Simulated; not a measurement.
## KFeF₃ (Pm-3m)

Level of theory: PBEsol+U, U = 4.0 eV, J = 0.5 eV (Liechtenstein form) on Fe d, fully localised double counting, collinear spin, scalar-relativistic, 420 eV, PAW set soft_2 (made for PBE), 5×5×5 mesh, Gaussian smearing of 0.05 eV; plane-wave PAW code unnamed.

```xyz
5
Lattice="4.1198 0.0000 0.0000 0.0000 4.1198 0.0000 0.0000 0.0000 4.1198" Properties=species:S:1:pos:R:3 pbc="T T T"
K     2.0599    2.0599    2.0599
Fe    0.0000    0.0000    0.0000
F     2.0599    0.0000    0.0000
F     0.0000    2.0599    0.0000
F     0.0000    0.0000    2.0599
```

The structure is that of a cell as deposited in COD, unrelaxed.

Cell and atoms stay fixed. Atoms count from 1 in the text and from 0 in parts of the program's output.

Two runs on this cell converged from different starts. The ends of their outputs, energies left out (λ are the eigenvalues of a shell's occupation matrix):

Run A:

```
Magnetization: 4.0000 μB (25.0000 up, 21.0000 down)
Absolute magnetization: 4.0209 μB (∫|ρ↑−ρ↓|, with the PAW one-centre terms)
Per-site moments (μB) at R_I (Å): [(-0.00179, 1.20167), (3.44555, 0.84971), (0.07617, 0.84971), (0.07617, 0.84971), (0.07617, 0.84971)]
--- Magnetisation constraints (ε_frz = 1.0e-4 eV) ---
  site  kind          target   achieved (μB)  |Δ|max (μB)  g (eV/μB)  λ_eff  esc  ok  flags
  cell  total_moment  +2.0000  +4.0000        2.00e0       +0.00e0    0.000  0    —   released
Entropy (-TS):   -0.004391 eV (-0.878 meV/atom)
Fermi energy:    8.220501 eV
--- Forces (eV/Å), atoms counted from 1 ---
  atom   1  K      0.00000000     0.00000000     0.00000000
  atom   2  Fe     0.00000000     0.00000000     0.00000000
  atom   3  F      0.00000000     0.00000000     0.00000000
  atom   4  F      0.00000000     0.00000000     0.00000000
  atom   5  F      0.00000000     0.00000000     0.00000000
--- Stress (GPa, compression-positive) ---
       -1.211169       0.000000       0.000000
        0.000000      -1.211169       0.000000
        0.000000       0.000000      -1.211169
  P = ⅓ Tr σ = -1.2112 GPa (-12.112 kbar)
--- Löwdin populations: 5 sites ---
  site symbol       q [e]    m [muB]
     0      K      8.1864     0.0011
     1     Fe     14.6639     3.7051
     2      F      7.6590     0.0968
     3      F      7.6590     0.0968
     4      F      7.6590     0.0968
--- Occupation matrices: 1 shell (run DFT+U table (all-electron-ortho-atomic); ε = 7.52e-4) ---
  Fe1 d_3D up     Tr n = 4.9892  λ = 0.996 0.996 0.999 0.999 0.999
  Fe1 d_3D dn     Tr n = 1.2681  λ = 0.082 0.082 0.368 0.368 0.368
```

Run B:

```
Magnetization: 4.0000 μB (25.0000 up, 21.0000 down)
Absolute magnetization: 4.0095 μB (∫|ρ↑−ρ↓|, with the PAW one-centre terms)
Per-site moments (μB) at R_I (Å): [(-0.00037, 1.20167), (3.44788, 0.84971), (0.06317, 0.84971), (0.05107, 0.84971), (0.06317, 0.84971)]
Fermi energy:    7.714677 eV
--- Forces (eV/Å), atoms counted from 1 ---
  atom   1  K      0.00000000     0.00000000     0.00000000
  atom   2  Fe     0.00000000     0.00000000     0.00000000
  atom   3  F      0.00000000     0.00000000     0.00000000
  atom   4  F      0.00000000     0.00000000     0.00000000
  atom   5  F      0.00000000     0.00000000     0.00000000
--- Stress (GPa, compression-positive) ---
       -0.309342       0.000000      -1.183276
        0.000000       1.630439       0.000000
       -1.183276       0.000000      -0.309342
  P = ⅓ Tr σ = 0.3373 GPa (3.373 kbar)
--- Löwdin populations: 5 sites ---
  site symbol       q [e]    m [muB]
     0      K      8.1886     0.0017
     1     Fe     14.6231     3.7494
     2      F      7.6703     0.0831
     3      F      7.6757     0.0701
     4      F      7.6703     0.0831
--- Occupation matrices: 1 shell (run DFT+U table (all-electron-ortho-atomic); ε = 1.38e-4) ---
  Fe1 d_3D up     Tr n = 4.9885  λ = 0.996 0.996 0.999 0.999 0.999
  Fe1 d_3D dn     Tr n = 1.2294  λ = 0.032 0.035 0.080 0.088 0.994
```

**Question.** Which run lies higher in energy, by how much, and why?

**Answer.** Run A, by 177.5 meV/atom. Run A has no gap on the mesh (a metal), yet a whole-number cell moment of 4 μB, as a half-metal would have; run B has 6 d electrons in filled orbitals, 4 of them unpaired, the high-spin filling, a gap of 2.20 eV and a whole-number cell moment of 4 μB, as a collinear insulator must have. Run A kept 48 symmetry operations, run B 8. Run A spreads its shell electrons over partly filled bands where run B fills whole orbitals. The Hubbard term of the energy is 0.42 eV per cell in run B and 1.48 eV in run A. Of the difference of 0.89 eV per cell, the Hubbard term gives 1.07 eV and all other terms -0.18 eV, so the Hubbard term alone decides the order: the other terms favour run A. The other terms are taken on each state's own density, so they aren't the result of a run without U.

With one Fe ion in the cell, Fe moments can't oppose each other.

Run A started from: total moment held at first, then free, 2.00 μB per cell, moments Fe2 2.00 μB. Run B started from: ferromagnetic start, free, default search, moments Fe2 4.00 μB. At this level the cell was started in 11 ways. Run B holds the lowest state found for this cell, which doesn't make it the ground state. For metallic states the mesh is coarse, so energy differences carry some meV/atom. The value of U was drawn from a range and not derived for this compound; another value can change gaps, moments and the order of states. Gaps are Kohn–Sham gaps over the k-mesh alone and may be smaller between its points.

Timing: 11 timed runs behind this (inputs of 5 atoms) took 0.8 to 14 s of wall time each (median 1.4 s), on 4 threads of Intel Xeon 6975P-C (Granite Rapids). Launch command: `dft run input.yaml --threads 4 --pin off --max-ram 6144MiB --backend cpu --events-out ev --progress --plain --runs-dir out`. The hosts were shared, so the times are rough. The program was a development build.
